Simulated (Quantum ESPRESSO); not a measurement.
# CdCl2 under changes of volume

One of the cells (24.903 Å³/atom); the others are scaled copies at fixed shape and fractional positions:

```xyz
3
Lattice="1.9250 1.1114 5.8200 -1.9250 1.1114 5.8200 0.0000 -2.2228 5.8200" Properties=species:S:1:pos:R:3 pbc="T T T"
Cd    0.0000    0.0000    0.0000
Cl    0.0000    0.0000   13.0950
Cl    0.0000    0.0000    4.3650
```

* Program: Quantum ESPRESSO 7.5
* Functional: PBE
* Potentials or basis: SSSP 1.3 efficiency PBE
* Cutoff: 816 eV
* Density cutoff: 6531 eV
* k mesh: 8 × 8 × 8
* Occupations: fermi-dirac, width 0.05 eV
* Spin: no spin polarisation

```tsv
volume (Å³/atom)	energy over the lowest point (meV/atom)	pressure (GPa)	gap on the mesh (eV)	largest force (eV/Å)
23.409	?	?	?	?
23.907	21.09	3.9	3.55	0.195
24.405	10.68	2.7	3.47	0.057
24.903	3.95	1.6	3.40	0.070
25.401	0.50	0.6	3.32	0.187
25.899	0.00	-0.3	3.25	0.294
26.397	2.12	-1.1	3.18	0.392
```

**Question.** What does the run at 23.409 Å³/atom give?

**Answer.** Energy over the lowest point 35.62 meV/atom; pressure 5.3 GPa; gap on the mesh 3.63 eV; largest force 0.347 eV/Å.

Worked out: A Birch-Murnaghan fit of order 3 (a polynomial in V^(-2/3)) to the other rows has its minimum at 25.74 Å³/atom with B0 = V·E''(V) = 45 GPa and B' = 4.8 at fixed shape and positions, which overstates the stiffness. It gives 35.62 meV/atom at 23.409 Å³/atom, against the run's 35.62, and -dE/dV = 5.4 GPa, against 5.3. A straight line through the other rows of the gap, of slope -3.74 eV per unit of ln V, extrapolates to 3.63 eV, against the run's 3.63.

Energies are extrapolated to zero smearing.

Caveats: the cell's inner coordinates are idealised or old, which leaves forces on the atoms.

A mesh can miss the band edges. Spin-orbit coupling on Cd is left out.

Cost: 7 timed runs behind this (PBE single point; inputs of 3 atoms) took 3.5 to 4 min of wall time each (median 3.9 min), on one thread of Arm Neoverse V1. Launch command: `OMP_NUM_THREADS=1 pw.x -in pw.in > pw.out`. The hosts were shared, so the times are rough.
